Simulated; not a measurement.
# MoN: varying the input, part 2 of 2

Aim: change settings of a sound input for MoN at random, sound and unsound, see how each run ends, and step back from each failure until it runs.

DFT PBE, scalar-relativistic, plane waves, PAW for the reference; the trials change it, as their inputs show. Earlier steps stand in the parts before.

These settings were drawn at random to show what each does; none of the numbers is a converged property of the crystal.

The input of step 2, to which the differences refer:

```yaml
crystal:
  lattice:
    - [2.8858438135, 0.0, 0.0]
    - [-1.4429219067, 2.4992140538, 0.0]
    - [0.0, 0.0, 2.85608]
  atoms:
    - { symbol: Mo, position: [0.0, 0.0, 0.0], spin: 1.0 }
    - { symbol: "N", position: [0.66666667, 0.33333333, 0.5] }
basis:
  ecutwfc: 420
kpoints:
  mp_grid: { grid: [6, 6, 6] }
hamiltonian:
  xc: pbe
scf:
  occupations: { method: gaussian, width: 0.1 }
  lower_state_search: "off"
output:
  forces: true
  stress: true
  eigenvalues: true
  populations: true
magnetization:
  spin_polarized: true
```

### 9 Trial 7

Contents of input.yaml:

```yaml
crystal:
  lattice:
    - [2.8389111823, 0.0, 0.0]
    - [-1.4194555911, 2.458569203, 0.0]
    - [0.0, 0.0, 2.8096314193]
  atoms:
    - { symbol: Mo, position: [0.0, 0.0, 0.0] }
    - { symbol: "N", position: [0.6666666667, 0.3333333333, 0.5] }
basis:
  ecutwfc: 420
  ecutrho_ratio: 4
kpoints:
  mp_grid: { grid: [2, 1, 4] }
  band_path: { path: [VBM, CBM], npoints: 5 }
hamiltonian:
  xc: pbe
scf:
  occupations: { method: gaussian, width: 0.1 }
  eigensolver: { kind: davidson }
  max_iter: 86
output:
  forces: true
  stress: true
  eigenvalues: true
```

Launch:

```console
dft run input.yaml --threads 1 --pin off --max-ram 1331MiB --backend cpu --events-out ev --progress --plain --runs-dir out
```

Standard output, shortened:

```text
Warning: crystal.symmetry: narrowed to the stabiliser of the k-point mesh — unitary ops 12 → 4; excluded 8 operations that carry a point of the 2×1×4 mesh (shift [0, 0, 0]) off the mesh (the run samples exactly the mesh kpoints.mp_grid names, as under crystal.symmetry.detect: false, and [...]
Warning: RAYON_NUM_THREADS=1 ignored (pool sized by the plan → 1); use --threads N
[...]
Pseudopotentials: kind: paw
Pseudopotential: Mo, paw, valence charge 14, recommended cutoff 420 eV (normal), Mo.paw
Pseudopotential: N, paw, valence charge 5, recommended cutoff 420 eV (normal), N.paw
Functional definition: PBE
[...]
Crystal: 2 atoms, lattice volume = 19.610 Å³
Basis set: ecut = 420 eV, 405 PW (Γ), exchange–correlation on 40×40×40 points (8 copies of the dense FFT grid, shifted against one another)
Bands: 14, of which v1, the nominal top of the filled ones, is band 10 counted from 1 (9 counted from 0)
Symmetry: 4 space group operations
k-points: 6 of 8
[...]
SCF iter   1: F=—  HF=-5339.420618 eV  |F-HF|=—  |Δ(HF+E_count)|=         —  Δρ=6.38e-2  dr2=5.54e-1  ethr=1.77e-3  ⟨swp⟩=5.7  Hψ=330  notcnv=0
[...]
NSCF: frozen V_eff on 25 k-points
NSCF: frozen V_eff on 27 k-points
NSCF: frozen V_eff on 19 k-points
NSCF: frozen V_eff on 27 k-points
NSCF: frozen V_eff on 22 k-points
NSCF: frozen V_eff on 8 k-points
NSCF: frozen V_eff on 26 k-points
NSCF: frozen V_eff on 14 k-points
NSCF: frozen V_eff on 16 k-points
NSCF: frozen V_eff on 13 k-points
NSCF: frozen V_eff on 5 k-points
WARN: the band path's VBM lies 4.600 eV over its CBM: any gap on the run's own k-points comes from their sampling
NSCF: frozen V_eff on 6 k-points
SCF converged after 6 iterations
Free energy (F): -5339.246903 eV
[...]
E sigma→0 (E₀):  -5339.235338 eV
Entropy (-TS):   -0.023129 eV (-11.565 meV/atom)
Fermi energy:    20.974871 eV
[...]
--- Forces (eV/Å), atoms counted from 1 ---
  atom   1  Mo     0.27594403     0.15931636     0.00000000
  atom   2  N     -0.27591230    -0.15929804    -0.00000000
[...]
--- Stress (GPa, compression-positive) ---
       31.748129     -17.073997       0.000000
      -17.073997      51.463482      -0.000000
        0.000000      -0.000000       1.971849
  P = ⅓ Tr σ = 28.3945 GPa (283.945 kbar)
--- Band table (eV; the first three rows and the last of 6) ---
  k-point 0: bands = ["-40.1902", "-14.1657", "-13.9000", "-13.4690", "3.8227", "16.3040", "16.4332", "16.6566", "18.7776", "23.1001", "23.4160", "24.1941", "24.2296", "25.1974"]
[...]
```

Run time: 9 s. Hardware: 1 thread of an x86-64 CPU, shared host; peak memory 0.28 GiB.

The run converges in 6 SCF iterations on 6 irreducible k-points: energy 675 meV per atom above the reference, pressure 28.39 GPa, largest force 0.319 eV/Å, no gap on the mesh. It warns that the mesh lowers the symmetry.

### 10 Trial 8

Contents of input.yaml:

```yaml
crystal:
  lattice:
    - [2.8858438135, 0.0, 0.0]
    - [-1.4429219067, 2.4992140538, 0.0]
    - [0.0, 0.0, 2.85608]
  atoms:
    - { symbol: Mo, position: [0.0, 0.0, 0.0] }
    - { symbol: "N", position: [0.6666666667, 0.3333333333, 0.5] }
basis:
  ecutwfc: 420
  ecutrho_ratio: 2.5
kpoints:
  mp_grid: { grid: [6, 6, 6] }
hamiltonian:
  xc: pbe
scf:
  occupations: { method: gaussian, width: 0.1 }
  max_iter: 86
output:
  forces: true
  stress: true
  eigenvalues: true
```

Launch:

```console
dft run input.yaml --threads 1 --pin off --max-ram 1331MiB --backend cpu --events-out ev --progress --plain --runs-dir out
```

Standard output:

```text
Error: YAML parse error: error: line 11 column 18: invalid u32
  --> <input>:11:18
   |
 9 | basis:
10 |   ecutwfc: 420
11 |   ecutrho_ratio: 2.5
   |                  ^ invalid u32
12 | kpoints:
13 |   mp_grid: { grid: [6, 6, 6] }
   |
```

It took 0.02 s on 1 thread, shared host; peak memory 0.05 GiB.

The program refuses the input.

With the density cutoff set back no drawn change is left, and the reference run shows that this converges.

### 11 The trials side by side

This closing draws on all 2 parts.

```
trial                                                                                                                         keys drawn  first outcome            set back  last run, energy against the reference (per atom)  its CPU time
    1                                                                                                                    the occupations      converged                none                                          -0.48 meV         1.6 s
    2                                                                                        the occupations, the grid and accuracy keys      converged                none                                           0.02 meV         1.9 s
    3                                                                                                          the dispersion correction      converged                none                                                n/a           2 s
    4  the wavefunction cutoff, the k-points, the occupations, the solver, the spin settings, the functional, the grid and accuracy keys      converged                none                                                n/a           2 s
    5                                                                                                the occupations, the density cutoff      converged                none                                          -0.44 meV         2.1 s
    6                                                                                                         the charge, the functional      converged                none                                                n/a         1.9 s
    7                                                              the structure, the k-points, the density cutoff, the solver, the task      converged                none                                            675 meV         8.9 s
    8                                                                                                                 the density cutoff        refused  the density cutoff                                                n/a   under 0.1 s
```

Of the 8 drawn inputs in this table 7 converged at once. Energies (at zero smearing) are compared only where functional, U, dispersion, potentials, charge, fields and number of atoms are the reference's. These settings were drawn at random to show what each does; none of the numbers is a converged property of the crystal.
